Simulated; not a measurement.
**PbS with Li replacing Pb, one structure, two calculations**

Cell: a supercell of PbS (space group Pnma) built from a Materials Project structure (computed, not necessarily an observed phase), with the ions relaxed around the defect (PBE).

```cif
data_LiPb15S16
_symmetry_space_group_name_H-M 'Pm'
_symmetry_Int_Tables_number 6
_cell_length_a 8.5500
_cell_length_b 8.4499
_cell_length_c 12.0278
_cell_angle_alpha 90.000
_cell_angle_beta 90.000
_cell_angle_gamma 90.000
loop_
_atom_site_label
_atom_site_type_symbol
_atom_site_symmetry_multiplicity
_atom_site_Wyckoff_symbol
_atom_site_fract_x
_atom_site_fract_y
_atom_site_fract_z
Li Li 1 b 0.1848 0.5000 0.8443
Pb2 Pb 1 b 0.6321 0.5000 0.8745
Pb3 Pb 1 a 0.1334 0.0000 0.8740
Pb4 Pb 1 a 0.6315 0.0000 0.8738
Pb5 Pb 1 b 0.1313 0.5000 0.3730
Pb6 Pb 1 b 0.6321 0.5000 0.3748
Pb7 Pb 1 a 0.1326 0.0000 0.3747
Pb8 Pb 1 a 0.6316 0.0000 0.3736
Pb9 Pb 2 c 0.3788 0.2527 0.1218
Pb10 Pb 2 c 0.8835 0.2523 0.1231
Pb13 Pb 2 c 0.3810 0.2505 0.6308
Pb14 Pb 2 c 0.8863 0.2542 0.6325
S17 S 1 b 0.1157 0.5000 0.6392
S18 S 1 b 0.6190 0.5000 0.6282
S19 S 1 a 0.1184 0.0000 0.6283
S20 S 1 a 0.6131 0.0000 0.6278
S21 S 1 b 0.1174 0.5000 0.1346
S22 S 1 b 0.6170 0.5000 0.1282
S23 S 1 a 0.1164 0.0000 0.1283
S24 S 1 a 0.6149 0.0000 0.1289
S25 S 2 c 0.3648 0.2496 0.3712
S26 S 2 c 0.8639 0.2498 0.3719
S29 S 2 c 0.3574 0.2620 0.8721
S30 S 2 c 0.8636 0.2448 0.8734
```

One atom of each set is listed; the run and its k-mesh use a cell of 32 atoms with edges of 12.03, 8.45, 8.55 Å.

First run. Method: Kohn–Sham DFT, PBE, plane waves and PAW, scalar-relativistic, 420 eV cutoff, Γ-centred 2×2×2 k-points, Fermi–Dirac smearing 0.01 eV, cell charge -1.

```csv
site,V_zz (10²¹ V/m²),η
Li,0.15,0.12
Pb4,5.56,0.39
Pb5,-3.39,0.04
Pb6,3.42,0.03
Pb7,3.29,0.04
Pb9,0.80,0.93
Pb13,2.17,0.66
Pb14,-3.45,0.18
S17,-4.62,0.03
S20,0.22,0.05
S21,-2.79,0.09
S23,0.28,0.92
S26,-0.95,0.21
S30,-2.39,0.54
```

Second run. The same atoms and settings, except that the functional is r2SCAN and the cutoff is 500 eV.

(1) What does the second run give?

## Answers

(1) 

```csv
site,V_zz,η,change of V_zz
Li,0.13,0.12,-0.02
Pb4,5.75,0.43,+0.19
Pb5,-3.62,0.05,-0.23
Pb6,3.61,0.01,+0.19
Pb7,3.50,0.05,+0.21
Pb9,0.78,0.94,-0.02
Pb13,2.46,0.40,+0.29
Pb14,-3.79,0.30,-0.34
S17,-4.56,0.01,+0.06
S20,0.20,0.60,-0.02
S21,-2.51,0.07,+0.28
S23,0.30,0.65,+0.02
S26,-0.96,0.25,-0.01
S30,-2.12,0.62,+0.27
```

The largest change of V_zz is on Pb14, from -3.45 to -3.79. In per cent, |V_zz| changes by -1 to +13 on Pb, -11 to 0 on S (all sites that start above 0.5). Where |V_zz| stays above 0.1, η moves most on S20, from 0.05 to 0.60. The table leaves out 10 of the 24 sites, with |V_zz| up to 4.62; their tensors move by 0.21 at most along any direction. The statements above cover all sites.

The defect repeats with the cell of 32 atoms, so it feels its images: sites between two images don't show the values beside a lone defect, and zeros or small values of η there can come from the images' arrangement. Pb and S carry a gradient in the pure host already, so the values there aren't the defect's effect alone. The relaxation keeps the site symmetry m of the start, so the impurity can move only within its mirror plane; a start off the site could end lower. A uniform background compensates the cell's charge. Spin–orbit coupling is left out, which by the program's warning shifts gradients at and beside heavy atoms such as Pb by some per cent, and by up to a factor of two. With these PAW files V_zz is typically within 2 to 3 % of all-electron values, but misses above 10 % occur on Li.
For the first run: With a gap of 0.6 eV on this mesh, small gradients can still move by 0.1 × 10²¹ V/m² or more as the k-mesh gets denser.
For the second run: With a gap of 0.8 eV on this mesh, small gradients can still move by 0.1 × 10²¹ V/m² or more as the k-mesh gets denser.

Run times: of two timed runs behind this (inputs of 32 atoms), the shorter took 99 s of wall time and the longer 5.1 min, on 4 threads of Arm Neoverse V1. Launch command: `dft run input.yaml --threads 4 --pin off --max-ram 8192MiB --backend cpu --events-out ev --progress --plain --runs-dir out`. The machines were shared, and the program was a development build.
